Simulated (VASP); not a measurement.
Fe:

```xyz
1
Lattice="0.0000 1.8278 1.8278 1.8278 0.0000 1.8278 1.8278 1.8278 0.0000" Properties=species:S:1:pos:R:3 pbc="T T T"
Fe    0.0000    0.0000    0.0000
```

This isn't the form of Fe at room conditions, which is bcc.

| Property | Result |
| --- | --- |
| Program | VASP 6.6.1 |
| Task | single point |
| Functional | PBE |
| Potentials or basis | VASP PAW PBE potentials, release 64 (Fe) |
| Cutoff | 520 eV |
| k mesh | 12 × 12 × 12 |
| Occupations | fermi-dirac, width 0.05 eV |
| Spin | collinear spin, ferromagnetic start |
| Starting moments | [3.0] μB |

On this cell: pressure -2.3 GPa; net moment 2.61 μB per cell; site moments Fe +2.61 μB; band gap on the k mesh none (metal or under the smearing width).

The same run follows on a disturbed copy (cell strained at random at fixed volume):

```
Fe
1.0
     0.01495    1.85827    1.81045
     1.78450    0.03494    1.79046
     1.84725    1.90103   -0.02781
Fe
1
Direct
  0.00000 0.99210 0.98523
```

**Question.** What changes?

**Answer.** The energy (extrapolated to zero smearing) moves by -3.6 meV/atom; pressure -3.3 GPa; net moment 2.56 μB per cell; site moments Fe +2.56 μB; band gap on the k mesh none (metal or under the smearing width).

Stress tensor (GPa, compression positive):
```
-4.71 -0.31  0.48
-0.31 -1.26  0.62
 0.48  0.62 -3.97
```

The energy falls, though the first cell shows no forces: that form is unstable against this distortion, unless noise or another electronic state is at work.

Time and hardware: of two timed runs behind this (PBE single point), the shorter took 28 s of wall time and the longer 4.4 min, on one MPI rank of Intel Xeon Platinum 8488C (Sapphire Rapids). Launch command: `mpirun -np 1 vasp_std > vasp.out`. The hosts were shared, so the times are rough.
